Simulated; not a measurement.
**Ca2AsI: how strain makes field gradients**

```yaml
crystal:
  lattice:
    - [2.19850, 1.26930, 7.43000]
    - [-2.19850, 1.26930, 7.43000]
    - [0.00000, -2.53861, 7.43000]
  atoms:
    - { symbol: Ca, position: [0.23130, 0.23130, 0.23130] }
    - { symbol: Ca, position: [0.76870, 0.76870, 0.76870] }
    - { symbol: As, position: [0.50000, 0.50000, 0.50000] }
    - { symbol: I, position: [0.00000, 0.00000, 0.00000] }
```

Atoms are numbered in the order listed.

The cell is COD entry 1538039, as deposited and not checked against the literature; nothing was relaxed.

All numbers below come from DFT, PBEsol, all-electron PAW with datasets made for the crystal, scalar-relativistic.

Sampling and basis: a Γ-centred 7×7×7 k mesh, Fermi–Dirac smearing of 0.03 eV, cutoff 280 eV (chosen by the program for this cell), no spin polarisation.

The strain is applied along the Cartesian axes of the cell as listed (γ is the engineering shear, twice εxy = εyz = εzx). Fractional coordinates are held (clamped ions).

The columns are Cartesian components of the electric field gradient at the nuclei, in 10²¹ V/m².

Spin–orbit coupling is left out, which moves gradients at and beside heavy atoms by some per cent and at worst by a factor of two.

Only quantities that a quadratic follows smoothly over the whole series are listed; rougher ones are left out.

```tsv
γ	Vxy at Ca1	Vxy at As3	Vxy at I4
-0.0200	-0.29	-1.11	-0.15
0.0000	0.00	0.00	0.00
0.0100	0.14	0.53	0.05
0.0200	0.27	1.05	0.09
```

Problem. Fit the series and give the gradient–strain slopes.

Solution. Least-squares fits y = p0 + p1 x + p2 x² to the rows give Vxy at Ca1: p1 = 14, p2 = -27; Vxy at As3: p1 = 54, p2 = -73; Vxy at I4: p1 = 5.98, p2 = -73. The slopes p1 are in 10²¹ V/m² per unit strain, for clamped ions.

Problem. One run, at γ = -0.0100, is withheld. Predict its row.

Solution. The fits give -0.14, -0.55, -0.07; the run gave -0.14, -0.55, -0.07.

Run times: 5 timed runs behind this (inputs of 4 atoms) took 67 s to 2.7 min of wall time each (median 2.6 min), on one thread of Arm Neoverse V1. Launch command: `dft run input.yaml --threads 1 --pin off --max-ram 4096MiB --backend cpu --events-out ev --progress --plain --runs-dir out`. The hosts were shared, and the program was a development build.
